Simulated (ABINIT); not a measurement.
# LaP (Fm-3m) in ABINIT: notebook

Runs on LaP. Level: PBEsol. Tasks: phonons, elastic constants.

All numbers are computed with ABINIT 10.8.3 (patched build); they aren't measurements. Logs are shortened: lines on timing, memory, paths and dates and some standing lists are left out, and cuts for length are marked. The log counts tension as positive stress, the text compression.

## (1) The structure

It takes space group Fm-3m (No. 225, cubic). Conventional cell: a = 6.025 Å, b = 6.025 Å, c = 6.025 Å, α = 90.00°, β = 90.00°, γ = 90.00°. La (site symmetry m-3m) has 6 P at 3.01 Å as nearest neighbours. Around P (site symmetry m-3m) lie 6 La at 3.01 Å.

## (2) Phonons, PBEsol

run.abi

```
ndtset 2

pp_dirpath "./"
pseudos "La.upf, P.upf"

acell 8.0508348978 8.0508348978 8.0508348978
rprim
     0.0000000000     0.7071067812     0.7071067812
     0.7071067812     0.0000000000     0.7071067812
     0.7071067812     0.7071067812     0.0000000000
ntypat 2
znucl 57 15
natom 2
typat 1 2
xred
            0.0            0.0            0.0
            1/2            1/2            1/2

ecut 50.0

ngkpt 4 4 4
nshiftk 4
shiftk
     0.5000000000     0.5000000000     0.5000000000
     0.5000000000     0.0000000000     0.0000000000
     0.0000000000     0.5000000000     0.0000000000
     0.0000000000     0.0000000000     0.5000000000

ixc -116133

nband 19
occopt 3
tsmear 0.05 eV

nstep 80

prteig 0
prtebands 0
prtwf 0
prtden 0
prtpot 0

kptopt1 1
tolvrs1 1.0e-15
prtwf1 1
tolwfr1 1.0e-14
nbdbuf1 4
nline1 6

rfphon2 1
rfatpol2 1 2
rfdir2 1 1 1
getwfk2 1
kptopt2 2
nqpt2 1
qpt2 0.0 0.0 0.0
tolvrs2 1.0e-8
```

mrgddb.in

```
merged_DDB
LaP
2
runo_DS1_DDB
runo_DS2_DDB
```

anaddb.abi

```
ddb_filepath "merged_DDB"
output_file "anaddb.abo"
outdata_prefix "ana"
asr 2
chneut 0
dipdip 0
dieflag 0
enunit 0
eivec 1
nph1l 1
qph1l 0.0 0.0 0.0 1.0
```

Potentials or basis: PseudoDojo NC SR PBEsol v0.4.1 standard.

Launch:

```
$ mpirun --bind-to none -np 4 abinit run.abi > log 2>&1
$ mrgddb < mrgddb.in > mrgddb.log 2>&1
$ anaddb anaddb.abi > anaddb.log 2>&1
```

run.abo:

```text
.Version 10.8.3 of ABINIT
 DATASET    1 : space group Fm -3 m (#225); Bravais cF (face-center cubic)
================================================================================
 Values of the parameters that define the memory need for DATASET  1.
     intxc =       0    ionmov =       0      iscf =       7    lmnmax =       8
     lnmax =       8     mgfft =      54  mpssoang =       4    mqgrid =    3001
     natom =       2  nloc_mem =       1    nspden =       1   nspinor =       1
    nsppol =       1      nsym =      48    n1xccc =    2501    ntypat =       2
    occopt =       3   xclevel =       2
       mpw =        6250          nfft =      157464          nkpt =          10
================================================================================
================================================================================

 DATASET    2 : space group Fm -3 m (#225); Bravais cF (face-center cubic)
================================================================================
 Values of the parameters that define the memory need for DATASET  2 (RF).
     intxc =       0      iscf =       7    lmnmax =       8     lnmax =       8
     mgfft =      54  mpssoang =       4    mqgrid =    3001     natom =       2
  nloc_mem =       1    nspden =       1   nspinor =       1    nsppol =       1
      nsym =      48    n1xccc =    2501    ntypat =       2    occopt =       3
   xclevel =       2
      nfft =      157464          nkpt =         128
================================================================================
================================================================================

--------------------------------------------------------------------------------
------------- Echo of variables that govern the present computation ------------
--------------------------------------------------------------------------------
 -outvars: echo values of preprocessed input variables --------
            acell      8.0508348978E+00  8.0508348978E+00  8.0508348978E+00 Bohr
              amu      1.38905500E+02  3.09737620E+01
             ecut      5.00000000E+01 Hartree
           getwfk1          0
           getwfk2          1
              ixc     -116133
           jdtset        1    2
                       outvar_i_n : Printing only first  50 k-points.
           kptopt1          1
           kptopt2          2
         kptrlatt        4   -4    4     -4    4    4     -4   -4    4
          kptrlen      4.55423996E+01
            natom           2
            nband1         19
            nband2         19
           nbdbuf1          4
           nbdbuf2          2
           ndtset           2
            ngfft          54      54      54
             nkpt1         10
             nkpt2        128
            nline1          6
            nline2          4
             nqpt1          0
             nqpt2          1
            nstep          80
             nsym          48
           ntypat           2
                       prtocc : prtvol=0, do not print more k-points.
           occopt           3
        optdriver1          0
        optdriver2          1
           prtden           0
        prtebands           0
           prteig           0
            prtwf1          1
            prtwf2          0
           rfphon1          0
           rfphon2          1
            rprim      0.0000000000E+00  7.0710678120E-01  7.0710678120E-01
                       7.0710678120E-01  0.0000000000E+00  7.0710678120E-01
                       7.0710678120E-01  7.0710678120E-01  0.0000000000E+00
           shiftk      5.00000000E-01  5.00000000E-01  5.00000000E-01
          spgroup         225
           tolvrs1     1.00000000E-15
           tolvrs2     1.00000000E-08
           tolwfr1     1.00000000E-14
           tolwfr2     0.00000000E+00
           tsmear      1.83746611E-03 Hartree
            typat      1  2
                       outvars : Printing only first  50 k-points.
           xangst      0.0000000000E+00  0.0000000000E+00  0.0000000000E+00
                       3.0124999980E+00  3.0124999980E+00  3.0124999980E+00
            xcart      0.0000000000E+00  0.0000000000E+00  0.0000000000E+00
                       5.6927999506E+00  5.6927999506E+00  5.6927999506E+00
             xred      0.0000000000E+00  0.0000000000E+00  0.0000000000E+00
                       5.0000000000E-01  5.0000000000E-01  5.0000000000E-01
            znucl       57.00000   15.00000

================================================================================
[... 238 lines left out ...]
 symmetric of a previously calculated perturbation.
 So, its SCF calculation is not needed.

--------------------------------------------------------------------------------
 Perturbation wavevector (in red.coord.)   0.000000  0.000000  0.000000
 Perturbation : displacement of atom   1   along direction   1
 Found     4 symmetries that leave the perturbation invariant.
 symkpt : the number of k-points, thanks to the symmetries,
 is reduced to    40 .

--------------------------------------------------------------------------------

--------------------------------------------------------------------------------

 dfpt_looppert : total number of electrons, from k and k+q
  fully or partially occupied states are    1.600000E+01 and    1.600000E+01.
 Initialisation of the first-order wave-functions :
  ireadwf=   0

--- !BeginCycle
iteration_state: {dtset: 2, }
solver: {iscf: 7, nstep: 80, nline: 4, wfoptalg: 0, }
tolerances: {tolvrs: 1.00E-08, }
...

     iter   2DEtotal(Ha)        deltaE(Ha) residm    vres2
-ETOT  1   2.9350771324349     -1.442E+03 6.243E+01 4.765E+03
 ETOT  2   1.8208355266989     -1.114E+00 1.270E+00 1.188E+02
 ETOT  3   1.7998184754844     -2.102E-02 4.193E-01 1.774E+01
 ETOT  4   1.7979131175713     -1.905E-03 7.432E-02 2.000E-01
 ETOT  5   1.7978725633246     -4.055E-05 8.025E-02 7.054E-03
 ETOT  6   1.7978716811618     -8.822E-07 1.864E-02 3.502E-04
 ETOT  7   1.7978716325043     -4.866E-08 1.984E-02 4.369E-06
 ETOT  8   1.7978716316746     -8.297E-10 8.477E-03 1.788E-07
 ETOT  9   1.7978716316144     -6.025E-11 4.966E-03 1.338E-08
 ETOT 10   1.7978716316121     -2.274E-12 3.998E-03 1.667E-11

 At SCF step   10       vres2   =  1.67E-11 < tolvrs=  1.00E-08 =>converged.
================================================================================

 ----iterations are completed or convergence reached----

 Mean square residual over all n,k,spin=   25.799E-06; max=  39.975E-04

 2DEtotal=    0.1797871632E+01 Ha. Also 2DEtotal=    0.489225793885E+02 eV
    (2DErelax=   -1.4431133853E+03 Ha. 2DEnonrelax=    1.4449112569E+03 Ha)
    (  non-var. 2DEtotal :    1.7978720201E+00 Ha)

--------------------------------------------------------------------------------
 Perturbation wavevector (in red.coord.)   0.000000  0.000000  0.000000
 Perturbation : displacement of atom   2   along direction   1
 Found     4 symmetries that leave the perturbation invariant.
 symkpt : the number of k-points, thanks to the symmetries,
 is reduced to    40 .

--------------------------------------------------------------------------------

--------------------------------------------------------------------------------

 dfpt_looppert : total number of electrons, from k and k+q
  fully or partially occupied states are    1.600000E+01 and    1.600000E+01.
 Initialisation of the first-order wave-functions :
  ireadwf=   0

--- !BeginCycle
iteration_state: {dtset: 2, }
solver: {iscf: 7, nstep: 80, nline: 4, wfoptalg: 0, }
tolerances: {tolvrs: 1.00E-08, }
...

     iter   2DEtotal(Ha)        deltaE(Ha) residm    vres2
-ETOT  1   3.1973619832852     -2.312E+02 2.771E+00 1.063E+04
 ETOT  2   1.8560252887245     -1.341E+00 2.079E-01 3.410E+02
 ETOT  3   1.7997644071805     -5.626E-02 4.843E-02 1.384E+01
 ETOT  4   1.7979052655745     -1.859E-03 3.421E-02 2.955E-01
 ETOT  5   1.7978632185623     -4.205E-05 9.626E-03 3.336E-03
 ETOT  6   1.7978624563089     -7.623E-07 7.837E-03 3.205E-05
 ETOT  7   1.7978624186836     -3.763E-08 3.178E-03 8.579E-07
 ETOT  8   1.7978624157988     -2.885E-09 3.209E-03 9.833E-08
 ETOT  9   1.7978624155515     -2.473E-10 1.552E-03 4.615E-09

 At SCF step    9       vres2   =  4.61E-09 < tolvrs=  1.00E-08 =>converged.
================================================================================

 ----iterations are completed or convergence reached----

 Mean square residual over all n,k,spin=   85.589E-07; max=  15.524E-04

 2DEtotal=    0.1797862416E+01 Ha. Also 2DEtotal=    0.489223286067E+02 eV
    (2DErelax=   -2.3255380018E+02 Ha. 2DEnonrelax=    2.3435166259E+02 Ha)
    (  non-var. 2DEtotal :    1.7978605014E+00 Ha)

================================================================================

 ---- first-order wavefunction calculations are completed ----

 ==> Compute Derivative Database <==

  Dynamical matrix, in cartesian coordinates,
   if specified in the inputs, asr has been imposed
     j1       j2             matrix element
  dir pert dir pert     real part    imaginary part

   1    1   1    1         0.0277380312         0.0000000000
   1    1   1    2        -0.0277380312         0.0000000000

   2    1   2    1         0.0277380312         0.0000000000
   2    1   2    2        -0.0277380312         0.0000000000
[... 10 lines left out ...]
   3    2   3    1        -0.0277379598         0.0000000000
   3    2   3    2         0.0277379598         0.0000000000

  Phonon wavevector (reduced coordinates) :  0.00000  0.00000  0.00000
 Phonon energies in Hartree :
   0.000000E+00  0.000000E+00  0.000000E+00  7.751233E-04  7.751233E-04
   7.751233E-04
 Phonon frequencies in cm-1    :
   0.000000E+00  0.000000E+00  0.000000E+00  1.701199E+02  1.701199E+02
   1.701199E+02

== END DATASET(S) ==============================================================
================================================================================

 -outvars: echo values of variables after computation  --------
            acell      8.0508348978E+00  8.0508348978E+00  8.0508348978E+00 Bohr
           etotal1    -4.2148230647E+01
           etotal2     1.7978624156E+00
            fcart1    -0.0000000000E+00 -0.0000000000E+00 -0.0000000000E+00
                      -0.0000000000E+00 -0.0000000000E+00 -0.0000000000E+00
            fcart2     0.0000000000E+00  0.0000000000E+00  0.0000000000E+00
                       0.0000000000E+00  0.0000000000E+00  0.0000000000E+00
            rprim      0.0000000000E+00  7.0710678120E-01  7.0710678120E-01
                       7.0710678120E-01  0.0000000000E+00  7.0710678120E-01
                       7.0710678120E-01  7.0710678120E-01  0.0000000000E+00
           strten1     5.8799325203E-05  5.8799325203E-05  5.8799325203E-05
                       0.0000000000E+00  0.0000000000E+00  0.0000000000E+00
           strten2     0.0000000000E+00  0.0000000000E+00  0.0000000000E+00
                       0.0000000000E+00  0.0000000000E+00  0.0000000000E+00
           xangst      0.0000000000E+00  0.0000000000E+00  0.0000000000E+00
                       3.0124999980E+00  3.0124999980E+00  3.0124999980E+00
             xred      0.0000000000E+00  0.0000000000E+00  0.0000000000E+00
                       5.0000000000E-01  5.0000000000E-01  5.0000000000E-01
 Calculation completed.
```

Run time: 2.5 min. Hardware: 4 MPI ranks of Arm Neoverse V1, shared host; peak memory 0.68 GiB.

What came out:

* Free energy: -1146.9118 eV
* Pressure: -1.7 GPa
* Highest phonon frequency at Γ, LO-TO splitting left out: 170 cm⁻¹

Phonon frequencies in cm⁻¹ (negative: imaginary):
```csv
q point,frequencies
"(0.000, 0.000, 0.000)",0 0 0 170 170 170
```

Caveat: the mesh is coarse for a metal's response.

## (3) Elastic constants, PBEsol (cell relaxed at zero pressure by an earlier run)

run.abi, as its differences from that of step 2:

```diff
@@ -1,3 +1,5 @@
+# Datasets
 ndtset 2
 
+# Pseudopotentials
 pp_dirpath "./"
@@ -5,3 +7,4 @@
 
-acell 8.0508348978 8.0508348978 8.0508348978
+# Structure
+acell 4.2273527981 4.2273527981 4.2273527981 Angstrom
 rprim
@@ -14,2 +17,5 @@
 typat 1 2
+chkprim 0
+chksymtnons 0
+tolsym 1.0e-6
 xred
@@ -18,4 +24,7 @@
 
-ecut 50.0
+# Plane-wave basis
+ecut 1496.626244 eV
+ecutsm 0.5
 
+# k points
 ngkpt 4 4 4
@@ -28,10 +37,14 @@
 
+# Exchange and correlation
 ixc -116133
 
+# Bands and occupations
 nband 19
 occopt 3
-tsmear 0.05 eV
+tsmear 0.00183747
 
+# SCF cycle
 nstep 80
 
+# Output
 prteig 0
@@ -42,2 +55,3 @@
 
+# Dataset 1: ground state
 kptopt1 1
@@ -49,3 +63,5 @@
 
+# Dataset 2: response at q = 0 to atomic displacements, strain
 rfphon2 1
+rfstrs2 3
 rfatpol2 1 2
@@ -56,2 +72,2 @@
 qpt2 0.0 0.0 0.0
-tolvrs2 1.0e-8
+tolvrs2 1.0e-10
```

mrgddb.in is that of step 2.

anaddb.abi, as its differences from that of step 2:

```diff
@@ -3,3 +3,3 @@
 outdata_prefix "ana"
-asr 2
+asr 1
 chneut 0
@@ -8,2 +8,4 @@
 enunit 0
+elaflag 5
+instrflag 1
 eivec 1
```

Potentials or basis: PseudoDojo NC SR PBEsol v0.4.1 standard.

Launch:

```
$ mpirun --bind-to none -np 4 abinit run.abi > log 2>&1
$ mrgddb < mrgddb.in > mrgddb.log 2>&1
$ anaddb anaddb.abi > anaddb.log 2>&1
```

It took 5 min on 4 MPI ranks of Intel Xeon 6975P-C (Granite Rapids), shared host; peak memory 0.76 GiB.

These settings aren't checked as converged: the numbers below hold their error.

What came out:

- Free energy: -1146.9189 eV
- Pressure: 0.0 GPa
- Highest phonon frequency at Γ, LO-TO splitting left out: 179 cm⁻¹

Caveat: the mesh is coarse for a metal's response.
